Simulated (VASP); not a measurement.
Input of a VASP 6.6.1 run:

POSCAR

```
Ni3Sn
1.0
    0.0000000000      2.9900000000      2.9900000000
    2.9900000000      0.0000000000      2.9900000000
    2.9900000000      2.9900000000      0.0000000000
Ni Sn
3 1
Direct
    0.5000000000      0.5000000000      0.5000000000
    0.2500000000      0.2500000000      0.2500000000
    0.7500000000      0.7500000000      0.7500000000
    0.0000000000      0.0000000000      0.0000000000
```

INCAR.step1

```
ALGO = Normal
EDIFF = 1E-4
ENCUT = 600
GGA = PE
ISMEAR = 0
LASPH = True
LCHARG = False
LREAL = False
LWAVE = True
NELM = 100
PREC = Accurate
SIGMA = 0.1
```

The input INCAR.step2:

```
ALGO = Normal
EDIFF = 1E-7
EDIFFG = -0.04
ENCUT = 600
IBRION = 2
ISIF = 3
ISMEAR = 0
ISTART = 1
LASPH = True
LCHARG = False
LMIXTAU = True
LREAL = False
LWAVE = False
METAGGA = R2SCAN
NELM = 100
NSW = 90
PREC = Accurate
SIGMA = 0.1
```

The input KPOINTS:

```
k-points
0
Gamma
  6 6 6
```

Potentials or basis: VASP PAW PBE potentials, release 64 (Ni, Sn_d).

The run is started by

```bash
$ cat potpaw_PBE.64/Ni/POTCAR potpaw_PBE.64/Sn_d/POTCAR > POTCAR
$ cp INCAR.step1 INCAR
$ mpirun -np 1 vasp_std > vasp.out
$ cp INCAR.step2 INCAR
$ mpirun -np 1 vasp_std > vasp.out
```

Problem. Predict the relaxed volume.

Solution. 12.65 Å³/atom.

Problem. Estimate the band gap on the k mesh.

Solution. None (metal or under the smearing width).

Problem. Predict the space group after relaxing (to 0.05 Å).

Solution. Fm-3m (No. 225).

Final structure:
```
CELL_PARAMETERS angstrom
0.00000 2.93562 2.93562
2.93562 0.00000 2.93562
2.93562 2.93562 0.00000
ATOMIC_POSITIONS crystal
Ni 0.50000 0.50000 0.50000
Ni 0.25000 0.25000 0.25000
Ni 0.75000 0.75000 0.75000
Sn 0.00000 0.00000 0.00000
```

Caveat: the PAW data sets were made with another functional, which shifts forces and pressure a little. Spin polarisation is off, so any magnetic state and its effect on volume and gap are missing.

The r2SCAN cell relaxation behind this (4 atoms in its input) took 3.8 min of wall time on one MPI rank of Intel Xeon 6975P-C (Granite Rapids). The host was shared, so the time is rough.
